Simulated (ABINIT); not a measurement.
DyN:

```
Dy N
1.0
     0.00000    2.45250    2.45250
     2.45250    0.00000    2.45250
     2.45250    2.45250    0.00000
Dy N
1 1
Direct
  0.00000 0.00000 0.00000
  0.50000 0.50000 0.50000
```

| Quantity | Value |
| --- | --- |
| Program | ABINIT 10.8.3 (patched build) |
| Task | relaxation of cell and atoms |
| Functional | LDA |
| Potentials or basis | JTH PAW LDA v2.0 |
| Cutoff | 707 eV |
| k mesh | 7 × 7 × 7 |
| Occupations | fermi-dirac, width 0.05 eV |
| Spin | collinear spin, ferromagnetic start |
| Starting moments | [5.0, 0.0] μB |

At the start: pressure -10.1 GPa; volume 14.75 Å³/atom.

**Question.** How do energy, volume and symmetry change on relaxing?

**Answer.** Over 5 steps the energy falls by 35.1 meV/atom and the volume is 13.74 Å³/atom (-6.9 %); space group Fm-3m (No. 225, to 0.05 Å); moment 5.03 μB per cell.

Step by step:
```csv
step,energy change (eV),largest force (eV/Å),pressure (GPa),volume (Å³)
1,0.0000,0.0000,-10.07,29.50
2,-0.0461,0.0000,-6.32,28.60
3,-0.0690,0.0000,1.55,27.24
4,-0.0701,0.0000,-0.15,27.49
5,-0.0701,0.0000,0.00,27.47
```

Final structure:
```xyz
2
Lattice="0.0000 2.3949 2.3949 2.3949 0.0000 2.3949 2.3949 2.3949 0.0000" Properties=species:S:1:pos:R:3 pbc="T T T"
Dy    0.0000    0.0000    0.0000
N     2.3949    2.3949    2.3949
```

Caveat: the magnetic or orbital state may not be the lowest; without U or exact exchange the f levels are misplaced, which can close gaps and shift moments and volumes.
